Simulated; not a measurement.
# NiPt: the effect of functional

The system is NiPt.

```
Pt Ni
1.0
     1.32597    0.76555    4.14330
    -1.32597    0.76555    4.14330
     0.00000   -1.53110    4.14330
Pt Ni
1 1
Direct
  0.50000 0.50000 0.50000
  0.00000 0.00000 0.00000
```

The cell comes from a database or a generator and needn't be the stable form of this composition.

The cell isn't the ideal one: volume scaled by 0.94.

Alike in all runs:

| Property | Result |
| --- | --- |
| Program | unnamed code |
| Task | single point |
| Potentials or basis | all-electron LAPW, scalar-relativistic |
| Cutoff | 304 eV (chosen from the basis error) |
| Basis error allowed | 0.001 eV/atom |
| k mesh | 11 × 11 × 11 |
| Occupations | fermi-dirac, width 0.05 eV |
| Spin | collinear spin, ferromagnetic start |
| Starting moments | [0.0, 1.0] μB |

| functional | pressure (GPa) | moment (μB) |
| --- | --- | --- |
| LDA | 1.5 | 0.95 |
| PBEsol | 8.4 | 1.00 |
| r2SCAN | ? | ? |

What does the run with functional r2SCAN give?

Pressure 15.9 GPa; moment 1.10 μB.

Wall time of the runs with 2 atoms in the input: LDA single point, 57 s on 2 threads of Arm Neoverse V2; PBEsol single point, 88 s on 2 threads of Arm Neoverse V1; r2SCAN single point, 96 s on 2 threads of Arm Neoverse V2. This isn't a like-for-like benchmark. The hosts were shared, and the program was a development build.
